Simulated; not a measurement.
Starting structure of a cell relaxation (symmetry kept):

```cif
data_structure
_symmetry_space_group_name_H-M 'Pm-3m'
_symmetry_Int_Tables_number 221
_cell_length_a 2.6060
_cell_length_b 2.6060
_cell_length_c 2.6060
_cell_angle_alpha 90.000
_cell_angle_beta 90.000
_cell_angle_gamma 90.000
_cell_volume 17.70
loop_
_atom_site_label
_atom_site_type_symbol
_atom_site_symmetry_multiplicity
_atom_site_Wyckoff_symbol
_atom_site_fract_x
_atom_site_fract_y
_atom_site_fract_z
_atom_site_occupancy
Be1 Be 1 a 0.00000 0.00000 0.00000 1
Co1 Co 1 b 0.50000 0.50000 0.50000 1
```

Method: DFT r2SCAN, scalar-relativistic, plane waves, PAW.

Settings: cutoff 500 eV, Γ-centred mesh 16×16×16 on the computed 2-atom cell, Gaussian smearing of 0.10 eV; collinear spin from starting moments 0 0.74 μB.

Task: What does it relax to?

Result: The volume decreases by 0.33 Å³/atom to 8.52 Å³/atom, and the energy falls by 8.0 meV/atom. The cell ends with a moment of 0.45 μB (only this magnetic start was tried). Final structure:
```
CELL_PARAMETERS angstrom
2.57286 0.00000 0.00000
0.00000 2.57286 0.00000
0.00000 0.00000 2.57286
ATOMIC_POSITIONS crystal
Be 0.00000 0.00000 0.00000
Co 0.50000 0.50000 0.50000
```

Course of the relaxation (steps run on the plane waves of an earlier cell, and the basis is chosen afresh near the end, so energy and pressure can step there; trial steps that raised the energy were taken back; energies are free energies):

| step | E − E_final (meV/atom) | P (GPa) | V (Å³/atom) |
| --- | --- | --- | --- |
| 1 | 8.0 | -7.41 | 8.85 |
| 2 | 1.9 | -3.84 | 8.68 |
| 3 | -0.1 | 0.29 | 8.50 |
| 4 | -0.1 | -0.01 | 8.52 |
| 5 | 0.0 | -0.03 | 8.52 |

The state reached may not be the lowest one.

A run of the r2SCAN cell relaxation behind this (2 atoms in its input) needed 88 s of wall time on one thread of Arm Neoverse V2, with a peak memory of 0.42 GiB. The command was `dft run input.yaml --threads 1 --pin off --max-ram 2560MiB --backend cpu --events-out ev --progress --plain --runs-dir out`. The host was shared with other jobs. The program was a development build.
